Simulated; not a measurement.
The system is AlCu3.

```
CELL_PARAMETERS angstrom
0.00000 2.88801 2.88801
2.88801 0.00000 2.88801
2.88801 2.88801 0.00000
ATOMIC_POSITIONS crystal
Cu 0.75000 0.75000 0.75000
Cu 0.25000 0.25000 0.25000
Cu 0.50000 0.50000 0.50000
Al 0.00000 0.00000 0.00000
```

The cell comes from a database or a generator and needn't be the stable form of this composition.

Base run:

| Quantity | Value |
| --- | --- |
| Program | unnamed code |
| Functional | PBEsol |
| Potentials or basis | all-electron LAPW, scalar-relativistic |
| Cutoff | 287 eV (chosen from the basis error) |
| Basis error allowed | 0.002 eV/atom |
| k mesh | 8 × 8 × 8 |
| Occupations | fermi-dirac, width 0.05 eV |
| Spin | no spin polarisation |

Its results: pressure -0.8 GPa.

Task: The run is repeated on the same cell with these changes: functional from PBEsol to r2SCAN. What comes out?

Result: Pressure 0.3 GPa.

Timing: of two timed runs behind this (inputs of 4 atoms), the shorter needed 22 s of wall time and the longer 24 s, on 2 threads of Intel Xeon Platinum 8259CL (Skylake/Cascade Lake). The hosts were shared with other jobs. The program was a development build.
